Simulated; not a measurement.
# Strain response of TiCo$_{2}$

Method: DFT PBE, scalar-relativistic, plane waves, PAW. Settings: 420 eV cutoff, 10×10×10 k-mesh, Gaussian smearing of 0.10 eV, collinear spin.

The relaxed crystal:

```yaml
crystal:
  lattice:
    - [0.00000, 3.32867, 3.32867]
    - [3.32867, 0.00000, 3.32867]
    - [3.32867, 3.32867, 0.00000]
  atoms:
    - { symbol: Ti, position: [0.50000, 0.50000, 0.50000] }
    - { symbol: Ti, position: [0.75000, 0.75000, 0.75000] }
    - { symbol: Co, position: [0.12500, 0.12500, 0.12500] }
    - { symbol: Co, position: [0.62500, 0.12500, 0.12500] }
    - { symbol: Co, position: [0.12500, 0.12500, 0.62500] }
    - { symbol: Co, position: [0.12500, 0.62500, 0.12500] }
```

Deformation: biaxial strain in the a-b plane, with the length and tilt of c and the atoms relaxed, all within the symmetry that the strain leaves. Energies are extrapolated to zero smearing.

Starting moments were lost in some runs.

Problem. Give the structure at +1.0 %.

Solution.
```yaml
crystal:
  lattice:
    - [0.00000, 3.36196, 3.36196]
    - [3.36196, 0.00000, 3.36196]
    - [3.32391, 3.32391, 0.03805]
  atoms:
    - { symbol: Ti, position: [0.49937, 0.49937, 0.50190] }
    - { symbol: Ti, position: [0.75063, 0.75063, 0.74810] }
    - { symbol: Co, position: [0.12500, 0.12500, 0.12500] }
    - { symbol: Co, position: [0.62500, 0.12500, 0.12500] }
    - { symbol: Co, position: [0.12500, 0.12500, 0.62500] }
    - { symbol: Co, position: [0.12500, 0.62500, 0.12500] }
```
Space group R-3m (166), 2.5 meV/atom over the relaxed crystal.

Wall-clock times with 6 atoms in the input, where recorded: PBE single point, 39 s on one thread of Intel Xeon Platinum 8375C (Ice Lake); PBE cell relaxation (4 runs), 3.9 to 6 min each on one thread of Intel Xeon 6975P-C (Granite Rapids). Launch command: `dft run input.yaml --threads 1 --pin off --max-ram 2560MiB --backend cpu --events-out ev --progress --plain --runs-dir out`. Each time covers all that its run computed. The hosts were shared, and the program was a development build.
